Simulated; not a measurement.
SiC: Ge on a Si site

Level of theory: PBE, no spin polarisation, scalar-relativistic; plane waves to 420 eV (PAW set soft_2), k-mesh 2×2×2.

The relaxed host crystal (Kohn–Sham gap 1.37 eV):

```yaml
crystal:
  lattice:
    - [0.00000, 2.18986, 2.18986]
    - [2.18986, 0.00000, 2.18986]
    - [2.18986, 2.18986, 0.00000]
  atoms:
    - { symbol: Si, position: [0.25000, 0.25000, 0.25000] }
    - { symbol: C, position: [0.00000, 0.00000, 0.00000] }
```

Supercell of 54 atoms, rows of the matrix [[3,0,0],[0,3,0],[0,0,3]] times the cell vectors; Ge on a Si site at (0.250, 0.250, 0.250) in fractions of the cell above. Atoms are relaxed at the host's cell.

How does the lattice relax around the defect, and where do the electrons go?

Distances from the Ge atom (Å), by shell of the perfect crystal:

```
shell  perfect crystal  relaxed, charge 0
  4 C             1.90               1.96
12 Si             3.10               3.11
 12 C             3.63               3.63
```

```tsv
charge	gap of the cell on the mesh (eV)	carriers
0	1.38	none in the bands
```

On this mesh the host's own supercell has a gap of 1.37 eV.

Formation energy of the neutral defect: 1.39 eV, taking atoms from and to the elements' standard states (no corrections for gases), so it belongs to those chemical potentials alone.

Relaxed cell at charge 0:

```
SiC Ge_Si charge 0
1.0
     0.0000    6.5696    6.5696
     6.5696    0.0000    6.5696
     6.5696    6.5696    0.0000
Ge Si C
1 26 27
Direct
  0.0833 0.0833 0.0833
  0.0831 0.0831 0.4180
  0.0831 0.0831 0.7490
  0.0831 0.4180 0.0831
  0.0834 0.4166 0.4166
  0.0831 0.4180 0.7490
  0.0831 0.7490 0.0831
  0.0831 0.7490 0.4180
  0.0833 0.7500 0.7500
  0.4180 0.0831 0.0831
  0.4166 0.0834 0.4166
  0.4180 0.0831 0.7490
  0.4166 0.4166 0.0834
  0.4166 0.4166 0.4166
  0.4166 0.4166 0.7500
  0.4180 0.7490 0.0831
  0.4166 0.7500 0.4166
  0.4166 0.7500 0.7500
  0.7490 0.0831 0.0831
  0.7490 0.0831 0.4180
  0.7500 0.0833 0.7500
  0.7490 0.4180 0.0831
  0.7500 0.4166 0.4166
  0.7500 0.4166 0.7500
  0.7500 0.7500 0.0833
  0.7500 0.7500 0.4166
  0.7500 0.7500 0.7500
  0.3421 0.9971 0.9971
  0.3333 0.0000 0.3333
  0.3333 0.0000 0.6667
  0.3333 0.3333 0.0000
  0.3333 0.3333 0.3333
  0.3333 0.3333 0.6667
  0.3333 0.6667 0.0000
  0.3333 0.6667 0.3333
  0.3333 0.6667 0.6667
  0.6667 0.9999 0.9999
  0.6667 0.0000 0.3333
  0.6667 0.9999 0.6667
  0.6667 0.3333 0.0000
  0.6667 0.3333 0.3333
  0.6667 0.3333 0.6667
  0.6667 0.6667 0.9999
  0.6667 0.6667 0.3333
  0.6667 0.6667 0.6667
  0.9971 0.9971 0.9971
  0.9971 0.9971 0.3421
  0.9999 0.9999 0.6667
  0.9971 0.3421 0.9971
  0.0000 0.3333 0.3333
  0.0000 0.3333 0.6667
  0.9999 0.6667 0.9999
  0.0000 0.6667 0.3333
  0.9999 0.6667 0.6667
```

Caveats: semilocal functionals make gaps too small, which shifts levels too; small supercell, so energies and levels can be off by tenths of an eV; the atoms kept the symmetry of the start, so a distorted state could lie lower.

Timing: 4 of the runs behind this (inputs of 2 to 54 atoms) needed 0.86 to 16 s of wall time each, on 8 threads of Arm Neoverse V2. Of these: PBE cell relaxation (2 atoms), 1.4 s; PBE single point (54 atoms), 3.1 s; PBE relaxation (54 atoms), 16 s. Launch command: `dft run input.yaml --threads 8 --pin off --max-ram 16384MiB --backend cpu --events-out ev --progress --plain --runs-dir out`. This isn't a like-for-like benchmark. The machines were shared with other jobs. The program was a development build.
